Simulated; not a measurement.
# Defects and dopants in MgO

Calculated with a plane-wave PAW code (scalar-relativistic, PAW set soft_2), not measured. The host crystal, relaxed (Kohn–Sham gap 4.62 eV):

```cif
data_structure
_symmetry_space_group_name_H-M 'P 1'
_symmetry_Int_Tables_number 1
_cell_length_a 2.9798
_cell_length_b 2.9798
_cell_length_c 2.9798
_cell_angle_alpha 60.000
_cell_angle_beta 60.000
_cell_angle_gamma 60.000
_cell_volume 18.71
loop_
_atom_site_label
_atom_site_type_symbol
_atom_site_fract_x
_atom_site_fract_y
_atom_site_fract_z
_atom_site_occupancy
Mg1 Mg 0.00000 0.00000 0.00000 1
O1 O 0.50000 0.50000 0.50000 1
```

Atoms are relaxed in small periodic supercells at the host's cell. Formation energies are those of the neutral defect, with atoms from and to the elements' standard states and no corrections; they are left out where an element with a U changes, an open 4f shell is known to end too high at times, atoms moved far or the cell holds a carrier in a band. Levels (charge-transition levels between lowest states, in eV over the host's valence band top) are given only between neighbouring charges that were both run, relaxed alike and hold no carrier in the host's bands; gaps are mostly too small at this level of theory, and levels shift with them. Distances are those to the atoms of the nearest element, out to 1.25 times the shortest (mean and range); atoms of other elements can lie among them. They are left out where the atom moved off its site or the cell is too small to hold the shell. Moments under 0.05 μB aren't shown.

```csv
defect,method,host atoms,formation energy (eV),"nearest element, host → defect (Å)",levels (eV),notes
Pb on a Mg site,PBEsol,32,7.19,6 O: 2.11 → 2.30,–,a
O vacancy,PBEsol,32,?,?,?,b c
Mg vacancy,PBEsol,32,–,6 O: 2.11 → 2.21,–,c d
```

Notes: a, atoms kept the symmetry of the start, so a distorted state could lie lower; b, the moment set at the start was not kept; c, one start alone; d, the neutral cell holds a carrier in a band of the host.

Fill in the withheld row.

formation energy (eV): 6.80; nearest element, host → defect (Å): 6 Mg: 2.11 → 2.12; levels (eV): (+2/+1) 1.40, (+1/0) 2.56.

Caveats: small cells.

Cost: 18 of the runs behind this took 0.61 to 72 s of wall time each (median 3.1 s), on 8 threads of Arm Neoverse V1. Among them: PBEsol cell relaxation (3 runs, 2 atoms), 1.5 to 1.6 s each; PBEsol single point (3 runs, 32 atoms), 1.3 to 2.3 s each; PBEsol phonon run (2 runs), 3.9 to 4 s each; PBEsol relaxation (7 runs, 31 to 32 atoms), 8 to 72 s each. Launch command: `dft run input.yaml --threads 8 --pin off --max-ram 16384MiB --backend cpu --events-out ev --progress --plain --runs-dir out`. This isn't a like-for-like benchmark. The machines were shared with other jobs. The program was a development build.
